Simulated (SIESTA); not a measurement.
# HgTe (I-4m2) in SIESTA: a series of runs, part 2 of 2

SIESTA 5.4.2. Earlier steps stand in the parts before.

## 5. Single point, LDA, 28.35 Å³/atom

The input, HgTe.fdf:

```
SystemName                      HgTe
SystemLabel                     HgTe
NumberOfSpecies                 2
NumberOfAtoms                   2
%block ChemicalSpeciesLabel
  1  80 Hg
  2  52 Te
%endblock ChemicalSpeciesLabel

LatticeConstant                 1.0 Ang
%block LatticeVectors
    -3.0251620955     3.0251620955     1.5489438457
     3.0251620955    -3.0251620955     1.5489438457
     3.0251620955     3.0251620955    -1.5489438457
%endblock LatticeVectors
AtomicCoordinatesFormat         Fractional
%block AtomicCoordinatesAndAtomicSpecies
     0.7500000000     0.2500000000     0.5000000000  1  Hg
     0.0000000000     0.0000000000     0.0000000000  2  Te
%endblock AtomicCoordinatesAndAtomicSpecies

%block kgrid.MonkhorstPack
   10   0   0  0.0
    0  10   0  0.0
    0   0  10  0.0
%endblock kgrid.MonkhorstPack
XC.Functional                   LDA
XC.Authors                      PW92
PAO.BasisSize                   DZP
PAO.EnergyShift                 0.003 Ry
Mesh.Cutoff                     800 Ry
OccupationFunction              FD
ElectronicTemperature           0.05 eV
MaxSCFIterations                120
SCF.MustConverge                false
SCF.Mixer.Method                Pulay
SCF.Mixer.Weight                0.25
SCF.Mixer.History               8
SCF.DM.Tolerance                5.0e-05
SCF.H.Tolerance                 1.0e-03 eV
WriteForces                     true
Charge.Mulliken                 end
%block PAO.Basis
  Hg 5
  n=5 0 2
    2.588 0.000
  n=6 0 2
    5.669 0.000
  n=5 1 2
    3.064 0.000
  n=6 1 1
    5.669
  n=5 2 2
    4.977 0.000
  Te 4
  n=5 0 2
    5.613 0.000
  n=5 1 2
    7.253 0.000
  n=4 2 2
    3.260 0.000
  n=5 2 1
    7.253
%endblock PAO.Basis
```

Started as:

```console
$ siesta < HgTe.fdf > HgTe.out 2>&1
```

It converged, with:

* Free energy: -7382.2112 eV
* Pressure: -5.4 GPa
* Band gap on the k mesh: none (metal or under the smearing width)

Caveat: short orbitals over semicore shells can move pressures by several GPa; the valence orbitals were made in a potential fitted to the semicore shell under them, which widens gaps by tenths of an eV or more; the basis of atomic orbitals isn't converged, which shifts pressures, moduli and gaps.

## 6. Single point, LDA, 28.93 Å³/atom

HgTe.fdf, as its differences from that of step 5:

```diff
@@ -11,5 +11,5 @@
 %block LatticeVectors
-    -3.0251620955     3.0251620955     1.5489438457
-     3.0251620955    -3.0251620955     1.5489438457
-     3.0251620955     3.0251620955    -1.5489438457
+    -3.0456030000     3.0456030000     1.5594100000
+     3.0456030000    -3.0456030000     1.5594100000
+     3.0456030000     3.0456030000    -1.5594100000
 %endblock LatticeVectors
```

Potentials or basis: PseudoDojo 0.4 standard (LDA files), DZP (energy shift 0.003 Ry; two zetas on semicore shells).

Started as:

```console
$ siesta < HgTe.fdf > HgTe.out 2>&1
```

Results (log left out):

| Item | Value |
| --- | --- |
| Free energy | -7382.1698 eV |
| Pressure | -6.0 GPa |
| Band gap on the k mesh | none (metal or under the smearing width) |

Caveat: short orbitals over semicore shells can move pressures by several GPa; the valence orbitals were made in a potential fitted to the semicore shell under them, which widens gaps by tenths of an eV or more; the basis of atomic orbitals isn't converged, which shifts pressures, moduli and gaps.

## 7. Single point, LDA, 29.51 Å³/atom

HgTe.fdf, as its differences from that of step 6:

```diff
@@ -11,5 +11,5 @@
 %block LatticeVectors
-    -3.0456030000     3.0456030000     1.5594100000
-     3.0456030000    -3.0456030000     1.5594100000
-     3.0456030000     3.0456030000    -1.5594100000
+    -3.0657731441     3.0657731441     1.5697375195
+     3.0657731441    -3.0657731441     1.5697375195
+     3.0657731441     3.0657731441    -1.5697375195
 %endblock LatticeVectors
```

Started as:

```console
$ siesta < HgTe.fdf > HgTe.out 2>&1
```

Results (log left out):

```
Free energy            : -7382.1240 eV
Pressure               : -6.6 GPa
Band gap on the k mesh : none (metal or under the smearing width)
```

Caveat: short orbitals over semicore shells can move pressures by several GPa; the valence orbitals were made in a potential fitted to the semicore shell under them, which widens gaps by tenths of an eV or more; the basis of atomic orbitals isn't converged, which shifts pressures, moduli and gaps.

## 8. Single point, LDA, 30.09 Å³/atom

HgTe.fdf, as its differences from that of step 7:

```diff
@@ -11,5 +11,5 @@
 %block LatticeVectors
-    -3.0657731441     3.0657731441     1.5697375195
-     3.0657731441    -3.0657731441     1.5697375195
-     3.0657731441     3.0657731441    -1.5697375195
+    -3.0856813198     3.0856813198     1.5799309059
+     3.0856813198    -3.0856813198     1.5799309059
+     3.0856813198     3.0856813198    -1.5799309059
 %endblock LatticeVectors
```

Started as:

```console
$ siesta HgTe.fdf > HgTe.out 2>&1
```

Results (log left out):

| Item | Value |
| --- | --- |
| Free energy | -7382.0744 eV |
| Pressure | -7.1 GPa |
| Band gap on the k mesh | none (metal or under the smearing width) |

Caveat: short orbitals over semicore shells can move pressures by several GPa; the valence orbitals were made in a potential fitted to the semicore shell under them, which widens gaps by tenths of an eV or more; the basis of atomic orbitals isn't converged, which shifts pressures, moduli and gaps.

## 9. Single point, LDA, 30.66 Å³/atom

HgTe.fdf, as its differences from that of step 8:

```diff
@@ -11,5 +11,5 @@
 %block LatticeVectors
-    -3.0856813198     3.0856813198     1.5799309059
-     3.0856813198    -3.0856813198     1.5799309059
-     3.0856813198     3.0856813198    -1.5799309059
+    -3.1053358708     3.1053358708     1.5899944314
+     3.1053358708    -3.1053358708     1.5899944314
+     3.1053358708     3.1053358708    -1.5899944314
 %endblock LatticeVectors
```

Potentials or basis: PseudoDojo 0.4 standard (LDA files), DZP (energy shift 0.003 Ry; two zetas on semicore shells).

Started as:

```console
$ siesta < HgTe.fdf > HgTe.out 2>&1
```

It converged, with:

- Free energy: -7382.0217 eV
- Pressure: -7.5 GPa
- Band gap on the k mesh: none (metal or under the smearing width)

Caveat: short orbitals over semicore shells can move pressures by several GPa; the valence orbitals were made in a potential fitted to the semicore shell under them, which widens gaps by tenths of an eV or more; the basis of atomic orbitals isn't converged, which shifts pressures, moduli and gaps.

## 10. Equation of state, LDA

Potentials or basis: PseudoDojo 0.4 standard (LDA files), DZP (energy shift 0.003 Ry; two zetas on semicore shells).

This step only gathers the single runs of the series.

What came out:

| Property | Result |
| --- | --- |
| Equilibrium volume | 25.46 Å³/atom (rough: see the caveat) |
| Bulk modulus at fixed shape and positions | 68 GPa (rough) |

Energy against volume, from the lowest point:
```
volume (Å³/atom)  energy (meV/atom)
          27.193               0.00
          27.772              15.05
          28.351              33.15
          28.929              53.85
          29.508              76.75
          30.086             101.52
          30.665             127.89
```

Caveat: the minimum lies near or beyond the end of the volumes run; short orbitals over semicore shells can move pressures by several GPa; the valence orbitals were made in a potential fitted to the semicore shell under them, which widens gaps by tenths of an eV or more; the cell was scaled at fixed shape and fractional positions, which overstates the stiffness of a crystal with free parameters, most of all of layers and chains; the basis of atomic orbitals isn't converged, which shifts pressures, moduli and gaps. The run has no spin-orbit coupling, so splittings on Hg, Te are missing.
